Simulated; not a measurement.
GePt: from a guess to a relaxed structure

Computed with DFT PBE, scalar-relativistic, plane waves, PAW. Cutoff 420 eV, Gaussian smearing, Γ-centred meshes. Cell and atoms relax first on a coarse mesh and then on a finer one. In between, the cell is made exact in the group found at 0.06 Å. In metals the finer mesh still leaves noise of several meV/atom or more. The steps can't lower the symmetry of their start. No spin polarisation.

The cell of GePt is invented: species swapped into a database cell of PbSe (Fm-3m, No. 225), with Pt on the Pb sites and Ge on the Se sites. Lengths were set from tabulated atomic sizes, so they are only a guess.

```yaml
crystal:
  lattice:
    - [0.00000, 2.57877, 2.57877]
    - [2.57877, 0.00000, 2.57877]
    - [2.57877, 2.57877, 0.00000]
  atoms:
    - { symbol: Ge, position: [0.50000, 0.50000, 0.50000] }
    - { symbol: Pt, position: [0.00000, 0.00000, 0.00000] }
```

The zero of energy is the elements' standard structures at the same level; no fitted shifts are applied.

Task: Describe the relaxed structure.

Result: The symmetry stays Fm-3m (No. 225). The end has the rock salt type. The volume per atom grows by 3.2 %, from 17.1 to 17.7 Å³. The shortest distance goes from 2.58 Å (Ge–Pt) to 2.61 Å (Ge–Pt). Conventional cell: a = 5.212 Å. Ge is surrounded by 6 Pt at 2.61 Å; around Pt lie 6 Ge at 2.61 Å.

```cif
data_structure
_symmetry_space_group_name_H-M 'P 1'
_symmetry_Int_Tables_number 1
_cell_length_a 3.6857
_cell_length_b 3.6857
_cell_length_c 3.6857
_cell_angle_alpha 60.000
_cell_angle_beta 60.000
_cell_angle_gamma 60.000
_cell_volume 35.40
loop_
_atom_site_label
_atom_site_type_symbol
_atom_site_fract_x
_atom_site_fract_y
_atom_site_fract_z
_atom_site_occupancy
Ge1 Ge 0.50000 0.50000 0.50000 1
Pt1 Pt 0.00000 0.00000 0.00000 1
```

Task: Give its energy and gap.

Result:

- Formation energy: −0.20 eV/atom
- Gap on the 18×18×18 mesh of the 2-atom cell: 0 eV (a metal)

The last run used Gaussian smearing of 0.10 eV. Spin–orbit coupling, which can matter for Pt, is left out. A structure relaxed within its symmetry needn't be a true minimum. Another cell of GePt relaxed alike, in Pnma (a cell as deposited in COD), lies 267 meV/atom lower, so this cell isn't the stable form at this level.

Wall time of the runs, where recorded: PBE single point (2 atoms), 0.56 s; PBE cell relaxation (3 runs, 2 to 8 atoms), 2.2 s to 2 min each. They ran on one thread of Intel Xeon 6975P-C (Granite Rapids). Launch command: `dft run input.yaml --threads 1 --pin off --max-ram 2560MiB --backend cpu --events-out ev --progress --plain --runs-dir out`. This isn't a like-for-like benchmark. The hosts were shared, and the program was a development build.
